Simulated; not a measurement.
AsI₃: input, output and frames of a trajectory

Theory: DFT PBEsol, scalar-relativistic, plane waves, PAW. Cutoff 420 eV, shifted (0.5, 0.0, 0.0 steps) 2×1×1 k-points, Fermi–Dirac smearing of 0.22 eV. The mesh is coarse. No spin polarisation.

16 atoms, starting at 1.10 times the perfect crystal's volume (space group R-3, the cell as given, not relaxed at this level); Langevin thermostat at 2600 K (friction 0.05 fs⁻¹), fixed cell; 27 steps of 3 fs. The run is short and not equilibrated.

The run converged.

Command:
```bash
dft run input.yaml --threads 4 --pin off --max-ram 5120MiB --backend cpu --events-out ev --progress --plain --runs-dir out
```

Input:
```yaml
crystal:
  lattice:
    - [7.4406745758, 0.0, 0.0]
    - [0.0, 4.2958754693, -7.3759820774]
    - [0.0, 8.5917509386, 7.3759820774]
  atoms:
    - { symbol: As, position: [0.0, 0.603, 0.1985] }
    - { symbol: As, position: [0.5, 0.103, 0.6985] }
    - { symbol: As, position: [0.0, 0.397, 0.8015] }
    - { symbol: As, position: [0.5, 0.897, 0.3015] }
    - { symbol: I, position: [0.18185, 0.00225, 0.24885] }
    - { symbol: I, position: [0.68185, 0.50225, 0.74885] }
    - { symbol: I, position: [0.1591, 0.3432, 0.5898] }
    - { symbol: I, position: [0.6591, 0.8432, 0.0898] }
    - { symbol: I, position: [0.65905, 0.16135, 0.40795] }
    - { symbol: I, position: [0.15905, 0.66135, 0.90795] }
    - { symbol: I, position: [0.81815, 0.99775, 0.75115] }
    - { symbol: I, position: [0.31815, 0.49775, 0.25115] }
    - { symbol: I, position: [0.8409, 0.6568, 0.4102] }
    - { symbol: I, position: [0.3409, 0.1568, 0.9102] }
    - { symbol: I, position: [0.34095, 0.83865, 0.59205] }
    - { symbol: I, position: [0.84095, 0.33865, 0.09205] }
basis:
  ecutwfc: 420
kpoints:
  mp_grid: { grid: [2, 1, 1], shift: [0.5, 0.0, 0.0] }
hamiltonian:
  xc: pbesol
scf:
  occupations: { method: fermi_dirac, width: 0.2241 }
  lower_state_search: "off"
  convergence: { dr2_threshold: 1.0e-07 }
output:
  forces: true
  stress: true
md:
  timestep: 3.0
  n_steps: 27
  ensemble: nvt_langevin
  temperature: 2600.0
  initial_velocities: maxwell_boltzmann
  seed: 50136
  friction: 0.05
```

Output (its end):
```
...
SCF converged after 7 iterations
Free energy (F): -108439.248271 eV
Harris-Foulkes:  -108439.248271 eV  (|F-HF|=1.82e-9)
Internal energy: -108438.817949 eV  (E = F + TS)
E sigma→0 (E₀):  -108439.033110 eV
Entropy (-TS):   -0.430322 eV (-26.895 meV/atom)
Fermi energy:    4.252571 eV
--- Per-component energies (eV) ---
  E_band       = -6284.643184
  E_kinetic    = 2666.342043
  E_local      = -36690.710812  (includes V_loc(G=0)·N_el)
  E_nonlocal   = -3745.706637
  E_hartree    = 18691.723917
  E_xc         = -1828.501082
  E_vxc        = -1840.633023  (∫ρ·V_xc dr)
  E_paw        = -63997.521565  (= ΣΔE_a)
  E_vpaw       = -4057.381604  (= ΣTr[D̂ρ^β])
  E_aug_tail   = 0.000200  (compensation charges beyond the density's cutoff)
  E_ewald      = -23543.255431
  E_core_change = 8.811420  (= ΣΔE_core)
  E_smearing   = -0.430322  (= −TS)
  E_closure    = -0.000000  (closes the sum)
  Σ components = -108439.248271   (vs F -108439.248271, Δ=0.00e0)
--- Forces (eV/Å), atoms counted from 1 ---
  atom   1  As     0.00102507     1.77789651    -1.81486344
  atom   2  As    -2.79129358    -0.07018053    -0.72232492
  atom   3  As     0.11061330    -0.63463355     0.08215869
  atom   4  As     0.53600289    -0.32969207    -0.31968495
  atom   5  I     -0.38195455    -0.39076600     0.11509148
  atom   6  I      0.74039316    -0.05645565     0.36066092
  atom   7  I     -0.54293664     0.96930670     0.03816203
  atom   8  I     -0.46937241     0.86776975     0.40171434
  atom   9  I      0.28550648    -0.14170491     0.52532890
  atom  10  I     -0.32298779    -0.36956599    -0.12804650
  atom  11  I      1.45388132     0.04615659     0.83141141
  atom  12  I      1.01786304     0.03888333     0.29444012
  atom  13  I     -0.02998161    -0.01789413    -0.15196331
  atom  14  I      0.63673632    -0.40376503    -0.28445629
  atom  15  I      0.81407549     0.33121034    -0.42848335
  atom  16  I     -1.05764745    -1.61663090     1.20089962
  max |Σ_I F_I| component: 7.70e-5 eV/Å
--- Stress (GPa, compression-positive) ---
       -0.051110       0.979503       0.628572
        0.979501      -1.105340      -1.026515
        0.628573      -1.026515       0.505398
  P = ⅓ Tr σ = -0.2170 GPa (-2.170 kbar)
--- MD trajectory: 27 steps, t = 0.0 → 81.0 fs ---
  final state: T = 2600.9 K   F+E_penalty+E_count = -108439.24827086 eV   E_kin = 5.379171 eV
```

Frames along the run (Å, eV/Å; dE is the potential energy from the first frame):

```xyz
16
Lattice="7.441 0.000 0.000 0.000 4.296 -7.376 0.000 8.592 7.376" Properties=species:S:1:pos:R:3:forces:R:3 pbc="T T T" time_fs=0.00 dE_eV=0.0000 T_K=2438
As    0.000    4.296   -2.984   -0.013   -0.016   -0.039
As    3.720    6.444    4.392   -0.013   -0.016   -0.039
As    0.000    8.592    2.984    0.013    0.016    0.039
As    3.720    6.444   -4.392    0.013    0.016    0.039
I     1.353    2.148    1.819    0.200   -0.103    0.229
I     5.073    8.592    1.819    0.200   -0.103    0.229
I     1.184    6.542    1.819   -0.107    0.300    0.183
I     4.904    4.394   -5.557   -0.107    0.300    0.183
I     4.904    4.198    1.819   -0.282   -0.211    0.188
I     1.183   10.642    1.819   -0.282   -0.211    0.188
I     6.088   10.740   -1.819   -0.200    0.103   -0.229
I     2.367    4.296   -1.819   -0.200    0.103   -0.229
I     6.257    6.346   -1.819    0.107   -0.300   -0.183
I     2.537    8.494    5.557    0.107   -0.300   -0.183
I     2.537    8.689   -1.819    0.282    0.211   -0.188
I     6.257    2.246   -1.819    0.282    0.211   -0.188
16
Lattice="7.441 0.000 0.000 0.000 4.296 -7.376 0.000 8.592 7.376" Properties=species:S:1:pos:R:3:forces:R:3 pbc="T T T" time_fs=6.00 dE_eV=0.0892 T_K=2174
As    0.042    4.276   -2.966   -0.227   -0.219   -0.141
As    3.728    6.423    4.420    0.059    0.340   -0.229
As   -0.065    8.643    2.979    0.340   -0.181   -0.040
As    3.684    6.439   -4.406    0.374    0.086   -0.118
I     1.338    2.150    1.837    0.098   -0.118    0.169
I     5.046    8.597    1.811    0.151   -0.064    0.168
I     1.192    6.530    1.839   -0.256    0.544    0.301
I     4.938    4.396   -5.576   -0.231    0.418    0.251
I     4.891    4.219    1.774   -0.397   -0.390    0.336
I     1.195   10.674    1.822   -0.373   -0.298    0.215
I     6.090   10.745   -1.793   -0.155    0.082   -0.203
I     2.366    4.266   -1.795   -0.039    0.113   -0.151
I     6.269    6.309   -1.856    0.071   -0.149   -0.079
I     2.551    8.494    5.587    0.107   -0.345   -0.212
I     2.553    8.715   -1.837    0.111   -0.088    0.020
I     6.244    2.232   -1.780    0.364    0.269   -0.285
16
Lattice="7.441 0.000 0.000 0.000 4.296 -7.376 0.000 8.592 7.376" Properties=species:S:1:pos:R:3:forces:R:3 pbc="T T T" time_fs=12.00 dE_eV=0.2582 T_K=2189
As    0.093    4.273   -2.983   -0.508   -0.351   -0.039
As    3.745    6.384    4.440    0.054    0.869   -0.433
As   -0.144    8.674    2.989    0.855   -0.159   -0.012
As    3.653    6.434   -4.427    0.726    0.258   -0.046
I     1.332    2.167    1.865   -0.124   -0.145    0.046
I     5.048    8.600    1.792   -0.123   -0.041    0.012
I     1.196    6.543    1.866   -0.340    0.621    0.347
I     4.963    4.414   -5.560   -0.266    0.383    0.196
I     4.877    4.251    1.729   -0.470   -0.516    0.439
I     1.207   10.698    1.816   -0.508   -0.404    0.302
I     6.078   10.754   -1.765   -0.021    0.058   -0.143
I     2.366    4.234   -1.783    0.119    0.128   -0.107
I     6.292    6.297   -1.869    0.109   -0.150   -0.093
I     2.548    8.499    5.607    0.166   -0.466   -0.280
I     2.568    8.736   -1.853   -0.112   -0.468    0.265
I     6.263    2.219   -1.736    0.444    0.383   -0.453
16
Lattice="7.441 0.000 0.000 0.000 4.296 -7.376 0.000 8.592 7.376" Properties=species:S:1:pos:R:3:forces:R:3 pbc="T T T" time_fs=18.00 dE_eV=0.4546 T_K=1796
As    0.138    4.282   -2.983   -0.768   -0.493   -0.014
As    3.770    6.366    4.451    0.030    1.231   -0.568
As   -0.194    8.668    2.974    1.180   -0.070    0.089
As    3.628    6.443   -4.455    1.058    0.280    0.092
I     1.333    2.195    1.880   -0.404   -0.158   -0.100
I     5.034    8.590    1.781   -0.312   -0.053   -0.112
I     1.214    6.538    1.893   -0.397    0.640    0.321
I     4.979    4.424   -5.556   -0.298    0.387    0.165
I     4.857    4.268    1.695   -0.469   -0.524    0.460
I     1.191   10.712    1.793   -0.571   -0.483    0.341
I     6.091   10.756   -1.764    0.044    0.050   -0.094
I     2.378    4.192   -1.786    0.280    0.136   -0.031
I     6.315    6.290   -1.864    0.135   -0.119   -0.080
I     2.529    8.513    5.610    0.242   -0.561   -0.328
I     2.573    8.765   -1.859   -0.253   -0.725    0.426
I     6.272    2.217   -1.695    0.504    0.464   -0.566
16
Lattice="7.441 0.000 0.000 0.000 4.296 -7.376 0.000 8.592 7.376" Properties=species:S:1:pos:R:3:forces:R:3 pbc="T T T" time_fs=24.00 dE_eV=0.5786 T_K=2066
As    0.150    4.254   -2.951   -0.932   -0.355   -0.153
As    3.793    6.357    4.455   -0.116    1.328   -0.609
As   -0.233    8.648    2.952    1.413   -0.010    0.155
As    3.615    6.458   -4.484    1.303    0.202    0.311
I     1.336    2.226    1.899   -0.685   -0.156   -0.259
I     5.003    8.588    1.782   -0.418   -0.074   -0.196
I     1.231    6.505    1.927   -0.471    0.695    0.283
I     4.993    4.425   -5.550   -0.313    0.392    0.122
I     4.828    4.264    1.679   -0.398   -0.431    0.400
I     1.160   10.737    1.781   -0.611   -0.580    0.361
I     6.107   10.765   -1.776    0.099    0.044   -0.040
I     2.386    4.135   -1.803    0.461    0.128    0.085
I     6.323    6.302   -1.862    0.179   -0.159   -0.074
I     2.501    8.527    5.589    0.316   -0.616   -0.346
I     2.559    8.785   -1.859   -0.251   -0.761    0.462
I     6.290    2.248   -1.654    0.424    0.352   -0.499
16
Lattice="7.441 0.000 0.000 0.000 4.296 -7.376 0.000 8.592 7.376" Properties=species:S:1:pos:R:3:forces:R:3 pbc="T T T" time_fs=30.00 dE_eV=0.6819 T_K=1841
As    0.143    4.218   -2.900   -0.944   -0.070   -0.442
As    3.820    6.359    4.460   -0.442    1.077   -0.510
As   -0.242    8.612    2.917    1.476    0.072    0.180
As    3.593    6.482   -4.507    1.869    0.056    0.637
I     1.367    2.262    1.905   -1.300   -0.138   -0.562
I     4.983    8.592    1.782   -0.452   -0.096   -0.226
I     1.227    6.469    1.941   -0.492    0.701    0.226
I     5.004    4.423   -5.547   -0.341    0.427    0.114
I     4.802    4.255    1.656   -0.312   -0.308    0.344
I     1.131   10.749    1.758   -0.608   -0.660    0.369
I     6.120   10.776   -1.789    0.169    0.036    0.026
I     2.389    4.100   -1.805    0.606    0.111    0.193
I     6.313    6.307   -1.861    0.200   -0.159   -0.042
I     2.483    8.527    5.567    0.367   -0.617   -0.344
I     2.524    8.785   -1.851   -0.044   -0.504    0.308
I     6.294    2.299   -1.633    0.248    0.071   -0.272
16
Lattice="7.441 0.000 0.000 0.000 4.296 -7.376 0.000 8.592 7.376" Properties=species:S:1:pos:R:3:forces:R:3 pbc="T T T" time_fs=36.00 dE_eV=0.8016 T_K=1813
As    0.126    4.196   -2.834   -0.921    0.324   -0.969
As    3.837    6.386    4.443   -0.704    0.751   -0.293
As   -0.236    8.599    2.904    1.103    0.089    0.013
As    3.571    6.507   -4.514    2.532   -0.116    0.910
I     1.400    2.288    1.902   -2.011   -0.128   -0.879
I     4.941    8.601    1.757   -0.074   -0.112   -0.016
I     1.215    6.450    1.967   -0.483    0.697    0.181
I     5.014    4.415   -5.560   -0.395    0.514    0.166
I     4.756    4.253    1.626   -0.211   -0.194    0.326
I     1.121   10.733    1.763   -0.597   -0.688    0.344
I     6.139   10.775   -1.816    0.140    0.049    0.020
I     2.381    4.087   -1.813    0.886    0.087    0.360
I     6.325    6.326   -1.854    0.163   -0.106    0.026
I     2.452    8.518    5.567    0.420   -0.598   -0.368
I     2.503    8.792   -1.833    0.188   -0.211    0.092
I     6.294    2.349   -1.620   -0.037   -0.356    0.085
16
Lattice="7.441 0.000 0.000 0.000 4.296 -7.376 0.000 8.592 7.376" Properties=species:S:1:pos:R:3:forces:R:3 pbc="T T T" time_fs=45.00 dE_eV=1.0788 T_K=2062
As    0.124    4.138   -2.796   -0.652    1.278   -1.959
As    3.873    6.443    4.431   -1.006    0.512   -0.203
As   -0.269    8.601    2.879    0.869    0.022   -0.119
As    3.567    6.562   -4.454    2.524   -0.221    0.537
I     1.412    2.294    1.920   -1.932   -0.179   -0.790
I     4.876    8.578    1.693    0.258   -0.108    0.165
I     1.212    6.439    2.003   -0.510    0.739    0.145
I     5.051    4.409   -5.582   -0.501    0.705    0.338
I     4.700    4.265    1.560   -0.181   -0.215    0.469
I     1.124   10.721    1.800   -0.615   -0.701    0.281
I     6.176   10.770   -1.862    0.185    0.065    0.080
I     2.358    4.106   -1.803    1.345    0.056    0.599
I     6.378    6.344   -1.899    0.075   -0.023    0.085
I     2.426    8.514    5.583    0.498   -0.543   -0.378
I     2.497    8.834   -1.819    0.347   -0.068   -0.073
I     6.283    2.433   -1.633   -0.705   -1.318    0.822
16
Lattice="7.441 0.000 0.000 0.000 4.296 -7.376 0.000 8.592 7.376" Properties=species:S:1:pos:R:3:forces:R:3 pbc="T T T" time_fs=51.00 dE_eV=1.3421 T_K=1640
As    0.150    4.122   -2.791   -0.697    1.795   -2.588
As    3.871    6.485    4.448   -1.108    0.339   -0.235
As   -0.296    8.605    2.849    0.926   -0.032   -0.064
As    3.570    6.602   -4.428    2.547   -0.262    0.451
I     1.430    2.290    1.923   -1.990   -0.228   -0.785
I     4.852    8.568    1.673    0.233   -0.098    0.136
I     1.219    6.431    2.007   -0.532    0.766    0.131
I     5.077    4.403   -5.584   -0.525    0.771    0.387
I     4.660    4.279    1.532   -0.118   -0.196    0.491
I     1.118   10.719    1.812   -0.609   -0.687    0.233
I     6.188   10.767   -1.891    0.207    0.074    0.128
I     2.340    4.114   -1.789    1.841    0.044    0.851
I     6.415    6.351   -1.919    0.042    0.034    0.091
I     2.411    8.517    5.585    0.510   -0.477   -0.318
I     2.481    8.841   -1.817    0.414    0.017   -0.133
I     6.297    2.485   -1.647   -1.141   -1.859    1.225
16
Lattice="7.441 0.000 0.000 0.000 4.296 -7.376 0.000 8.592 7.376" Properties=species:S:1:pos:R:3:forces:R:3 pbc="T T T" time_fs=57.00 dE_eV=1.4342 T_K=2175
As    0.160    4.108   -2.783   -0.324    2.125   -2.794
As    3.886    6.502    4.467   -1.267    0.235   -0.292
As   -0.312    8.622    2.795    0.986   -0.183    0.089
As    3.611    6.630   -4.383    1.794   -0.229   -0.060
I     1.434    2.291    1.922   -1.284   -0.270   -0.385
I     4.839    8.561    1.648    0.151   -0.083    0.054
I     1.227    6.401    2.018   -0.557    0.830    0.100
I     5.103    4.398   -5.591   -0.524    0.836    0.443
I     4.615    4.313    1.510   -0.065   -0.273    0.596
I     1.102   10.718    1.816   -0.554   -0.608    0.140
I     6.207   10.777   -1.913    0.257    0.062    0.202
I     2.354    4.126   -1.766    1.736    0.064    0.776
I     6.438    6.360   -1.928    0.026    0.043    0.067
I     2.405    8.513    5.585    0.535   -0.459   -0.278
I     2.447    8.828   -1.837    0.505    0.083   -0.170
I     6.314    2.521   -1.620   -1.414   -2.175    1.511
16
Lattice="7.441 0.000 0.000 0.000 4.296 -7.376 0.000 8.592 7.376" Properties=species:S:1:pos:R:3:forces:R:3 pbc="T T T" time_fs=63.00 dE_eV=1.5080 T_K=1654
As    0.171    4.093   -2.784   -0.182    2.142   -2.908
As    3.897    6.517    4.454   -1.412    0.135   -0.226
As   -0.313    8.628    2.757    0.907   -0.307    0.270
As    3.640    6.661   -4.361    1.285   -0.178   -0.401
I     1.427    2.310    1.925   -0.840   -0.320   -0.112
I     4.831    8.564    1.624    0.115   -0.082    0.013
I     1.218    6.378    2.043   -0.542    0.837    0.031
I     5.127    4.411   -5.600   -0.529    0.870    0.460
I     4.546    4.359    1.473    0.017   -0.333    0.700
I     1.082   10.706    1.829   -0.452   -0.493    0.019
I     6.213   10.795   -1.936    0.271    0.057    0.232
I     2.360    4.143   -1.751    1.729    0.082    0.740
I     6.467    6.340   -1.940   -0.038    0.163    0.075
I     2.391    8.501    5.585    0.568   -0.460   -0.287
I     2.418    8.813   -1.850    0.613    0.174   -0.252
I     6.323    2.548   -1.586   -1.511   -2.285    1.645
16
Lattice="7.441 0.000 0.000 0.000 4.296 -7.376 0.000 8.592 7.376" Properties=species:S:1:pos:R:3:forces:R:3 pbc="T T T" time_fs=69.00 dE_eV=1.5323 T_K=2132
As    0.174    4.104   -2.827   -0.090    1.974   -2.637
As    3.911    6.528    4.441   -1.640    0.027   -0.234
As   -0.303    8.634    2.734    0.765   -0.449    0.364
As    3.663    6.700   -4.332    0.881   -0.150   -0.617
I     1.420    2.348    1.928   -0.512   -0.355    0.096
I     4.812    8.566    1.624    0.177   -0.074    0.032
I     1.205    6.354    2.055   -0.549    0.868   -0.003
I     5.129    4.407   -5.597   -0.517    0.901    0.468
I     4.496    4.412    1.468    0.095   -0.389    0.759
I     1.096   10.691    1.852   -0.380   -0.386   -0.072
I     6.199   10.803   -1.939    0.415    0.064    0.307
I     2.346    4.167   -1.722    1.543    0.095    0.601
I     6.481    6.342   -1.949   -0.064    0.207    0.013
I     2.365    8.473    5.577    0.589   -0.419   -0.278
I     2.396    8.802   -1.841    0.701    0.228   -0.347
I     6.329    2.593   -1.563   -1.413   -2.143    1.548
16
Lattice="7.441 0.000 0.000 0.000 4.296 -7.376 0.000 8.592 7.376" Properties=species:S:1:pos:R:3:forces:R:3 pbc="T T T" time_fs=75.00 dE_eV=1.5876 T_K=2580
As    0.188    4.097   -2.874   -0.028    1.898   -2.216
As    3.935    6.554    4.436   -2.148   -0.051   -0.434
As   -0.263    8.644    2.726    0.344   -0.639    0.262
As    3.672    6.743   -4.322    0.705   -0.215   -0.515
I     1.418    2.380    1.931   -0.445   -0.384    0.139
I     4.776    8.549    1.614    0.498   -0.061    0.210
I     1.173    6.333    2.051   -0.552    0.928    0.009
I     5.141    4.398   -5.579   -0.494    0.889    0.437
I     4.465    4.443    1.499    0.204   -0.296    0.671
I     1.128   10.681    1.876   -0.298   -0.289   -0.148
I     6.165   10.802   -1.941    0.881    0.064    0.536
I     2.341    4.185   -1.687    1.292    0.083    0.436
I     6.515    6.367   -1.970   -0.034    0.106   -0.098
I     2.335    8.461    5.584    0.601   -0.389   -0.277
I     2.379    8.791   -1.849    0.756    0.276   -0.411
I     6.328    2.638   -1.537   -1.281   -1.921    1.400
16
Lattice="7.441 0.000 0.000 0.000 4.296 -7.376 0.000 8.592 7.376" Properties=species:S:1:pos:R:3:forces:R:3 pbc="T T T" time_fs=81.00 dE_eV=1.7253 T_K=2601
As    0.191    4.083   -2.892    0.001    1.778   -1.815
As    3.971    6.573    4.442   -2.791   -0.070   -0.722
As   -0.226    8.641    2.720    0.111   -0.635    0.082
As    3.688    6.776   -4.327    0.536   -0.330   -0.320
I     1.408    2.408    1.958   -0.382   -0.391    0.115
I     4.744    8.533    1.589    0.740   -0.056    0.361
I     1.125    6.318    2.028   -0.543    0.969    0.038
I     5.171    4.371   -5.571   -0.469    0.868    0.402
I     4.456    4.458    1.531    0.286   -0.142    0.525
I     1.167   10.699    1.896   -0.323   -0.370   -0.128
I     6.145   10.788   -1.939    1.454    0.046    0.831
I     2.348    4.218   -1.666    1.018    0.039    0.294
I     6.558    6.407   -2.001   -0.030   -0.018   -0.152
I     2.301    8.459    5.585    0.637   -0.404   -0.284
I     2.351    8.768   -1.884    0.814    0.331   -0.428
I     6.292    2.663   -1.514   -1.058   -1.617    1.201
```

Wall-clock times with 16 atoms in the input: PBEsol single point, 4.3 s; PBEsol dynamics run, 97 s. They ran on 4 threads (processor not recorded). This isn't a like-for-like benchmark. The program was a development build.
